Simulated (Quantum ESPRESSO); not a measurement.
# TaS2 (P-3m1) in Quantum ESPRESSO: equation of state

Aim: energy against volume of TaS2 in PBE, for its equilibrium volume and stiffness.

Program: Quantum ESPRESSO 7.5. These are calculated values, not measurements. Logs are shortened: lines on timing, memory, paths and dates and some standing lists are left out, and cuts for length are marked.

## (1) The crystal as given

Symmetry: P-3m1, No. 164, trigonal system. The conventional cell has a = 3.350 Å, b = 3.350 Å, c = 5.860 Å, α = 90.00°, β = 90.00°, γ = 120.00°. Around Ta (site symmetry -3m) lie 6 S at 2.43 Å. Around S (site symmetry 3m) lie 3 Ta at 2.43 Å.

## (2) Single point, PBE, 17.85 Å³/atom

Input file pw.in:

```
&CONTROL
  calculation = 'scf'
  prefix = 'pwscf'
  outdir = './tmp'
  pseudo_dir = './pseudo'
  tprnfor = .true.
  tstress = .true.
  disk_io = 'nowf'
/
&SYSTEM
  ibrav = 0
  nat = 3
  ntyp = 2
  ecutwfc = 55
  ecutrho = 440
  nbnd = 19
  occupations = 'smearing'
  smearing = 'fd'
  degauss = 0.00367493
/
&ELECTRONS
  conv_thr = 6d-10
  electron_maxstep = 120
  mixing_beta = 0.5
/
ATOMIC_SPECIES
Ta   180.9479 Ta_pbe_v1.uspp.F.UPF
S     32.0600 s_pbe_v1.4.uspp.F.UPF
CELL_PARAMETERS angstrom
   3.2816134642    0.0000000000    0.0000000000
  -1.6408067321    2.8419606254    0.0000000000
   0.0000000000    0.0000000000    5.7403745971
ATOMIC_POSITIONS crystal
Ta     0.0000000000    0.0000000000    0.0000000000
S      0.6666666667    0.3333333333    0.7500000000
S      0.3333333333    0.6666666667    0.2500000000
K_POINTS automatic
9 9 5 0 0 0
```

Potentials or basis: SSSP 1.3 efficiency PBE.

Started as:

```bash
> OMP_NUM_THREADS=1 pw.x -in pw.in > pw.out
```

pw.out:

```text
This program is part of the open-source Quantum ESPRESSO suite
     for quantum simulation of materials; please cite
[... 6 lines left out ...]
     using ibrav=0 with symmetry is DISCOURAGED, use correct ibrav instead

     Subspace diagonalization in iterative solution of the eigenvalue problem:
     a serial algorithm will be used

     G-vector sticks info
     --------------------
     sticks:   dense  smooth     PW     G-vecs:    dense   smooth      PW
     Sum        1159     583    169                56299    19977    3221

     Using Slab Decomposition

     bravais-lattice index     =            0
     lattice parameter (alat)  =       6.2014  a.u.
     unit-cell volume          =     361.2787 (a.u.)^3
     number of atoms/cell      =            3
     number of atomic types    =            2
     number of electrons       =        25.00
     number of Kohn-Sham states=           19
     kinetic-energy cutoff     =      55.0000  Ry
     charge density cutoff     =     440.0000  Ry
     scf convergence threshold =      6.0E-10
     mixing beta               =       0.5000
     number of iterations used =            8  plain     mixing
     Exchange-correlation=  SLA  PW   PBX  PBC
                           (   1   4   3   4   0   0   0)

     celldm(1)=   6.201351  celldm(2)=   0.000000  celldm(3)=   0.000000
     celldm(4)=   0.000000  celldm(5)=   0.000000  celldm(6)=   0.000000

     crystal axes: (cart. coord. in units of alat)
               a(1) = (   1.000000   0.000000   0.000000 )
               a(2) = (  -0.500000   0.866025   0.000000 )
               a(3) = (   0.000000   0.000000   1.749254 )

     reciprocal axes: (cart. coord. in units 2 pi/alat)
               b(1) = (  1.000000  0.577350 -0.000000 )
               b(2) = (  0.000000  1.154701  0.000000 )
               b(3) = (  0.000000 -0.000000  0.571672 )

     PseudoPot. # 1 for Ta read from file:
     Ta_pbe_v1.uspp.F.UPF
     Pseudo is Ultrasoft + core correction, Zval = 13.0
     Generated by new atomic code, or converted to UPF format
     Using radial grid of  921 points,  7 beta functions with:
                l(1) =   0
                l(2) =   0
                l(3) =   1
                l(4) =   1
                l(5) =   2
                l(6) =   2
                l(7) =   3
     Q(r) pseudized with  6 coefficients,  rinner =    1.300   1.300   1.300
                                                       1.300   1.300   1.300
                                                       1.300

     PseudoPot. # 2 for S  read from file:
     s_pbe_v1.4.uspp.F.UPF
     Pseudo is Ultrasoft + core correction, Zval =  6.0
     Generated by new atomic code, or converted to UPF format
     Using radial grid of  907 points,  6 beta functions with:
                l(1) =   0
                l(2) =   0
                l(3) =   1
                l(4) =   1
                l(5) =   2
                l(6) =   2
     Q(r) pseudized with  8 coefficients,  rinner =    1.300   1.300   1.300
                                                       1.300   1.300

     atomic species   valence    mass     pseudopotential
     Ta               13.00   180.94790     Ta( 1.00)
     S                 6.00    32.06000     S ( 1.00)

     12 Sym. Ops., with inversion, found

   Cartesian axes

     site n.     atom                  positions (alat units)
         1        Ta     tau(   1) = (   0.0000000   0.0000000   0.0000000  )
         2        S      tau(   2) = (   0.5000000   0.2886751   1.3119403  )
         3        S      tau(   3) = (  -0.0000000   0.5773503   0.4373134  )

     number of k points=    50  Fermi-Dirac smearing, width (Ry)=  0.0037
                       cart. coord. in units 2pi/alat
        k(    1) = (   0.0000000   0.0000000   0.0000000), wk =   0.0049383
        k(    2) = (   0.0000000   0.0000000   0.1143345), wk =   0.0098765
        k(    3) = (   0.0000000   0.0000000   0.2286689), wk =   0.0098765
        k(    4) = (   0.0000000   0.1283001   0.0000000), wk =   0.0296296
        k(    5) = (   0.0000000   0.1283001   0.1143345), wk =   0.0296296
        k(    6) = (   0.0000000   0.1283001   0.2286689), wk =   0.0296296
[... 42 lines left out ...]
        k(   49) = (  -0.2222222   0.5132002  -0.1143345), wk =   0.0592593
        k(   50) = (  -0.2222222   0.5132002  -0.2286689), wk =   0.0592593

     Dense  grid:    56299 G-vectors     FFT dimensions: (  45,  45,  75)

     Smooth grid:    19977 G-vectors     FFT dimensions: (  30,  30,  54)

     Initial potential from superposition of free atoms

     starting charge      24.9988, renormalised to      25.0000

     negative rho (up, down):  9.510E-02 0.000E+00
     Starting wfcs are   21 randomized atomic wfcs

     Self-consistent Calculation

     iteration #  1     ecut=    55.00 Ry     beta= 0.50
     Davidson diagonalization with overlap
     ethr =  1.00E-02,  avg # of iterations =  4.4

     Threshold (ethr) on eigenvalues was too large:
     Diagonalizing with lowered threshold

     Davidson diagonalization with overlap
     ethr =  4.30E-04,  avg # of iterations =  2.1

     negative rho (up, down):  9.775E-02 0.000E+00

     total energy              =    -190.25379811 Ry
     estimated scf accuracy    <       0.11615993 Ry

     iteration #  2     ecut=    55.00 Ry     beta= 0.50
     Davidson diagonalization with overlap
     ethr =  4.65E-04,  avg # of iterations =  2.1

     negative rho (up, down):  9.925E-02 0.000E+00

     total energy              =    -190.26919363 Ry
     estimated scf accuracy    <       0.01714640 Ry

     iteration #  3     ecut=    55.00 Ry     beta= 0.50
     Davidson diagonalization with overlap
     ethr =  6.86E-05,  avg # of iterations =  4.2

     negative rho (up, down):  9.989E-02 0.000E+00

     total energy              =    -190.27257578 Ry
     estimated scf accuracy    <       0.01715697 Ry

     iteration #  4     ecut=    55.00 Ry     beta= 0.50
     Davidson diagonalization with overlap
     ethr =  6.86E-05,  avg # of iterations =  1.3

     negative rho (up, down):  1.010E-01 0.000E+00

     total energy              =    -190.27509039 Ry
     estimated scf accuracy    <       0.00058468 Ry

     iteration #  5     ecut=    55.00 Ry     beta= 0.50
     Davidson diagonalization with overlap
     ethr =  2.34E-06,  avg # of iterations =  5.2

     negative rho (up, down):  1.010E-01 0.000E+00

     total energy              =    -190.27515385 Ry
     estimated scf accuracy    <       0.00008201 Ry

     iteration #  6     ecut=    55.00 Ry     beta= 0.50
     Davidson diagonalization with overlap
     ethr =  3.28E-07,  avg # of iterations =  2.0
[... 15 lines left out ...]
     iteration #  8     ecut=    55.00 Ry     beta= 0.50
     Davidson diagonalization with overlap
     ethr =  9.12E-10,  avg # of iterations =  2.2

     negative rho (up, down):  1.011E-01 0.000E+00

     total energy              =    -190.27517379 Ry
     estimated scf accuracy    <       0.00000011 Ry

     iteration #  9     ecut=    55.00 Ry     beta= 0.50
     Davidson diagonalization with overlap
     ethr =  4.22E-10,  avg # of iterations =  2.0

     negative rho (up, down):  1.011E-01 0.000E+00

     total energy              =    -190.27517380 Ry
     estimated scf accuracy    <          5.2E-09 Ry

     iteration # 10     ecut=    55.00 Ry     beta= 0.50
     Davidson diagonalization with overlap
     ethr =  2.07E-11,  avg # of iterations =  3.3

     negative rho (up, down):  1.011E-01 0.000E+00

     total energy              =    -190.27517381 Ry
     estimated scf accuracy    <          1.7E-09 Ry

     iteration # 11     ecut=    55.00 Ry     beta= 0.50
     Davidson diagonalization with overlap
     ethr =  6.88E-12,  avg # of iterations =  2.0

     negative rho (up, down):  1.011E-01 0.000E+00

     End of self-consistent calculation

          k = 0.0000 0.0000 0.0000 (  2527 PWs)   bands (ev):

   -56.9262 -23.4891 -23.4062 -23.4062  -3.9086  -1.5577   4.2879   7.1506
     7.1506  10.3047  10.9185  10.9185  11.6579  11.6579  11.9037  16.0148
    16.0148  16.9037  17.8377

          k = 0.0000 0.0000 0.1143 (  2504 PWs)   bands (ev):

   -56.9262 -23.4892 -23.4062 -23.4062  -3.8221  -1.7483   4.6673   7.1607
     7.1607   9.3893  10.8644  10.8644  11.6463  11.6463  12.5078  16.1758
    16.1758  16.9002  18.3400

          k = 0.0000 0.0000 0.2287 (  2510 PWs)   bands (ev):

   -56.9262 -23.4894 -23.4062 -23.4062  -3.6493  -2.0746   5.4712   7.1774
     7.1774   8.1430  10.7803  10.7803  11.6267  11.6267  13.0231  16.4558
    16.4558  17.0564  19.1640

          k = 0.0000 0.1283 0.0000 (  2495 PWs)   bands (ev):

   -56.9241 -23.4799 -23.4533 -23.4167  -3.6948  -1.5781   4.5344   6.8338
     7.2648   9.5452  10.1713  10.4490  11.6623  12.4350  12.4530  15.5736
    15.9809  17.9792  18.6096

          k = 0.0000 0.1283 0.1143 (  2494 PWs)   bands (ev):

   -56.9241 -23.4800 -23.4533 -23.4167  -3.6108  -1.7461   4.8588   6.8174
     7.2554   9.3917   9.7837  10.1978  11.7460  12.4539  12.9732  15.7953
    15.8939  17.7956  19.1399

          k = 0.0000 0.1283 0.2287 (  2506 PWs)   bands (ev):

   -56.9241 -23.4801 -23.4533 -23.4167  -3.4365  -2.0512   5.6230   6.5815
     7.2751   8.8077   9.4038  10.1173  11.8021  12.4395  13.5053  15.8743
    16.1589  17.8917  19.7103

          k = 0.0000 0.2566 0.0000 (  2481 PWs)   bands (ev):

   -56.9186 -23.5710 -23.4560 -23.4433  -3.1165  -1.6253   5.1880   6.3933
     7.4703   7.6148   9.4801  10.0793  11.2816  13.1627  13.2473  15.9988
    16.2236  18.8147  19.8808

          k = 0.0000 0.2566 0.1143 (  2489 PWs)   bands (ev):

   -56.9186 -23.5709 -23.4560 -23.4433  -3.0564  -1.7142   5.1944   6.5888
     7.4267   7.4343   9.5687  10.0767  11.1351  13.3047  13.7466  15.7617
    15.9289  18.3545  19.2724
[... 223 lines left out ...]
          k =-0.1111 0.3208-0.2287 (  2487 PWs)   bands (ev):

   -56.9145 -23.6452 -23.4782 -23.4375  -2.3659  -1.9667   5.5826   6.2852
     7.0261   7.7467   8.5268   9.2236  11.8462  12.8139  14.4202  15.6311
    16.4663  19.2069  19.5577

          k =-0.1111 0.4491-0.1143 (  2484 PWs)   bands (ev):

   -56.9094 -23.7429 -23.5116 -23.4153  -1.9809  -1.6181   5.0458   6.3074
     7.0621   7.2999   8.3310   8.5732  11.7226  13.4436  14.6790  16.1053
    17.7628  18.4174  18.9609

          k =-0.1111 0.4491-0.2287 (  2487 PWs)   bands (ev):

   -56.9094 -23.7428 -23.5116 -23.4154  -2.0481  -1.5281   4.9373   5.9621
     7.2069   7.4959   8.5567   8.7984  11.4608  13.4760  14.6506  15.8883
    17.4469  18.2392  18.5058

          k =-0.2222 0.5132-0.1143 (  2479 PWs)   bands (ev):

   -56.9066 -23.7355 -23.5902 -23.4035  -1.7223  -1.4342   5.0687   5.9800
     6.8062   7.4856   7.6853   8.4632  12.5208  13.4148  14.4296  15.7926
    17.3940  18.0922  19.6954

          k =-0.2222 0.5132-0.2287 (  2487 PWs)   bands (ev):

   -56.9066 -23.7355 -23.5902 -23.4036  -1.7825  -1.3682   5.0593   5.8590
     6.9087   7.4146   7.8969   8.5474  12.1669  13.2486  14.3808  15.8378
    17.9622  18.3235  19.4616

     the Fermi energy is    11.6538 ev

!    total energy              =    -190.27517381 Ry
     estimated scf accuracy    <          1.0E-10 Ry
     smearing contrib. (-TS)   =      -0.00103641 Ry
     internal energy E=F+TS    =    -190.27413740 Ry

     The total energy is F=E-TS. E is the sum of the following terms:
     one-electron contribution =     -56.98398648 Ry
     hartree contribution      =      39.17208400 Ry
     xc contribution           =     -59.45084653 Ry
     ewald contribution        =    -113.01138839 Ry

     convergence has been achieved in  11 iterations

     negative rho (up, down):  1.011E-01 0.000E+00

     Forces acting on atoms (cartesian axes, Ry/au):

     atom    1 type  1   force =    -0.00000000    0.00000000    0.00000000
     atom    2 type  2   force =     0.00000000    0.00000000   -0.09370447
     atom    3 type  2   force =     0.00000000    0.00000000    0.09370447

     Total force =     0.132518     Total SCF correction =     0.000031

     Computing stress (Cartesian axis) and pressure

     negative rho (up, down):  1.011E-01 0.000E+00
          total   stress  (Ry/bohr**3)                   (kbar)     P=      202.57
   0.00126387   0.00000000   0.00000000          185.92        0.00        0.00
   0.00000000   0.00126387   0.00000000            0.00      185.92        0.00
   0.00000000   0.00000000   0.00160340            0.00        0.00      235.87

=------------------------------------------------------------------------------=
   JOB DONE.
=------------------------------------------------------------------------------=
```

It took 69 s on 1 thread of Intel Xeon Platinum 8375C at 2.90GHz (Ice Lake), shared host; peak memory 0.44 GiB.

What came out:

| Item | Value |
| --- | --- |
| Free energy | -2588.8256 eV |
| Pressure | 20.3 GPa |
| Largest force | 2.409 eV/Å |
| Band gap on the k mesh | none (metal or under the smearing width) |

Caveat: this functional lacks dispersion, which binds the layers, so the pressure and a relaxed spacing across them are unreliable; forces of over 1 eV/Å show positions far from the minimum, so gaps and moduli don't describe the material at rest.

## (3) Single point, PBE, 18.23 Å³/atom

Changes to pw.in since step 2:

```diff
@@ -29,5 +29,5 @@
 CELL_PARAMETERS angstrom
-   3.2816134642    0.0000000000    0.0000000000
-  -1.6408067321    2.8419606254    0.0000000000
-   0.0000000000    0.0000000000    5.7403745971
+   3.3047241796    0.0000000000    0.0000000000
+  -1.6523620898    2.8619750921    0.0000000000
+   0.0000000000    0.0000000000    5.7808011022
 ATOMIC_POSITIONS crystal
```

Potentials or basis: SSSP 1.3 efficiency PBE.

Started as:

```bash
> OMP_NUM_THREADS=1 pw.x -in pw.in > pw.out
```

Run time: 71 s. Hardware: 1 thread of Intel Xeon Platinum 8375C at 2.90GHz (Ice Lake), shared host; peak memory 0.45 GiB.

The run converged. Its results:

| Quantity | Value |
| --- | --- |
| Free energy | -2588.9550 eV |
| Pressure | 16.2 GPa |
| Largest force | 1.989 eV/Å |
| Band gap on the k mesh | none (metal or under the smearing width) |

Caveat: this functional lacks dispersion, which binds the layers, so the pressure and a relaxed spacing across them are unreliable; forces of over 1 eV/Å show positions far from the minimum, so gaps and moduli don't describe the material at rest.

## (4) Single point, PBE, 18.60 Å³/atom

Changes to pw.in since step 3:

```diff
@@ -29,5 +29,5 @@
 CELL_PARAMETERS angstrom
-   3.3047241796    0.0000000000    0.0000000000
-  -1.6523620898    2.8619750921    0.0000000000
-   0.0000000000    0.0000000000    5.7808011022
+   3.3275161011    0.0000000000    0.0000000000
+  -1.6637580505    2.8817134751    0.0000000000
+   0.0000000000    0.0000000000    5.8206699559
 ATOMIC_POSITIONS crystal
```

Started as:

```bash
> OMP_NUM_THREADS=1 pw.x -in pw.in > pw.out
```

Run time: 66 s. Hardware: 1 thread of Intel Xeon Platinum 8375C at 2.90GHz (Ice Lake), shared host; peak memory 0.46 GiB.

The run converged. Its results:

```
Free energy            : -2589.0567 eV
Pressure               : 12.5 GPa
Largest force          : 1.598 eV/Å
Band gap on the k mesh : none (metal or under the smearing width)
```

Caveat: this functional lacks dispersion, which binds the layers, so the pressure and a relaxed spacing across them are unreliable; forces of over 1 eV/Å show positions far from the minimum, so gaps and moduli don't describe the material at rest.

## (5) Single point, PBE, 18.98 Å³/atom

Changes to pw.in since step 4:

```diff
@@ -29,5 +29,5 @@
 CELL_PARAMETERS angstrom
-   3.3275161011    0.0000000000    0.0000000000
-  -1.6637580505    2.8817134751    0.0000000000
-   0.0000000000    0.0000000000    5.8206699559
+   3.3500000000    0.0000000000    0.0000000000
+  -1.6750000000    2.9011851027    0.0000000000
+   0.0000000000    0.0000000000    5.8600000000
 ATOMIC_POSITIONS crystal
```

Started as:

```bash
> OMP_NUM_THREADS=1 pw.x -in pw.in > pw.out
```

Wall time 71 s (1 thread of Intel Xeon Platinum 8375C at 2.90GHz (Ice Lake), shared host); peak memory 0.47 GiB.

It converged, with:

```yaml
Free_energy: -2589.1334 eV
Pressure: 9.1 GPa
Largest_force: 1.234 eV/Å
Band_gap_on_the_k_mesh: none (metal or under the smearing width)
```

Caveat: this functional lacks dispersion, which binds the layers, so the pressure and a relaxed spacing across them are unreliable; forces of over 1 eV/Å show positions far from the minimum, so gaps and moduli don't describe the material at rest.

## (6) Single point, PBE, 19.36 Å³/atom

Changes to pw.in since step 5:

```diff
@@ -29,5 +29,5 @@
 CELL_PARAMETERS angstrom
-   3.3500000000    0.0000000000    0.0000000000
-  -1.6750000000    2.9011851027    0.0000000000
-   0.0000000000    0.0000000000    5.8600000000
+   3.3721860770    0.0000000000    0.0000000000
+  -1.6860930385    2.9203988090    0.0000000000
+   0.0000000000    0.0000000000    5.8988090780
 ATOMIC_POSITIONS crystal
```

Potentials or basis: SSSP 1.3 efficiency PBE.

Started as:

```bash
> OMP_NUM_THREADS=1 pw.x -in pw.in > pw.out
```

It took 71 s on 1 thread of Intel Xeon Platinum 8375C at 2.90GHz (Ice Lake), shared host; peak memory 0.48 GiB.

Results (log left out):

```
Free energy            : -2589.1875 eV
Pressure               : 6.1 GPa
Largest force          : 0.894 eV/Å
Band gap on the k mesh : none (metal or under the smearing width)
```

Caveat: this functional lacks dispersion, which binds the layers, so the pressure and a relaxed spacing across them are unreliable.

(Continued in part 2 of 2.)
